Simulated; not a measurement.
# SF₆ on several surfaces: where does it stick?

Plane-wave DFT, PBE+D3(BJ), scalar-relativistic PAW potentials, cutoff 420 eV, no spin-orbit coupling; no spin polarisation. One SF₆ on the relaxed slab of each surface, relaxed from 2 to 3 starts; the lowest end is kept. E_ads counts from the clean slab and the free molecule, negative is bound, no zero-point or thermal terms.

| surface | area per molecule (Å²) | slab thickness (Å) |
| --- | --- | --- |
| Nb (Im-3m)(110), top plane Nb | 30 | 4.6 |
| W (Im-3m)(110), top plane W | 28 | 4.5 |
| ZnSe (F-43m)(110), top plane ZnSe | 45 | 6.0 |

Task: Order the surfaces by binding, and say what becomes of the molecule.

Result:
| surface | E_ads (eV) | ends as | lowest atom over the slab (Å) |
| --- | --- | --- | --- |
| Nb (Im-3m)(110), top plane Nb | -7.31 | F + F + F + SF₃ | 1.32 |
| W (Im-3m)(110), top plane W | -0.34 | one piece | 3.18 |
| ZnSe (F-43m)(110), top plane ZnSe | -0.21 | one piece | 1.82 |

Task: What does that mean for selective growth or etching at 500 K?

Result: Where it stays in one piece the residence time is τ = 10⁻¹³ s × exp(−E_ads/k_BT): W (Im-3m)(110), top plane W 10^-10 s, ZnSe (F-43m)(110), top plane ZnSe 10^-11 s. Where it came apart without a barrier in the relaxation, the energy is that of a reaction, and the way back is recombination. The spread of 7.10 eV between the strongest and the weakest surface is 165 k_BT, which favours Nb (Im-3m)(110), top plane Nb. Selectivity in a process also hangs on barriers, coverage, defects and the groups that really cover the surface; few starts were tried, so lower ends can exist.

Spin-orbit coupling, left out, matters for the members with heavy elements. Spin was left out for Nb (Im-3m)(110), top plane Nb, W (Im-3m)(110), top plane W, where a magnetic state may lie lower. Slabs are thin, meshes coarse (errors of a tenth or two of an eV), and their faces ideal or simply closed, not reconstructed as in a reactor.

Cost: about 400 core-minutes for the runs cited, on Arm Neoverse V2, Arm Neoverse N1 (shared hosts).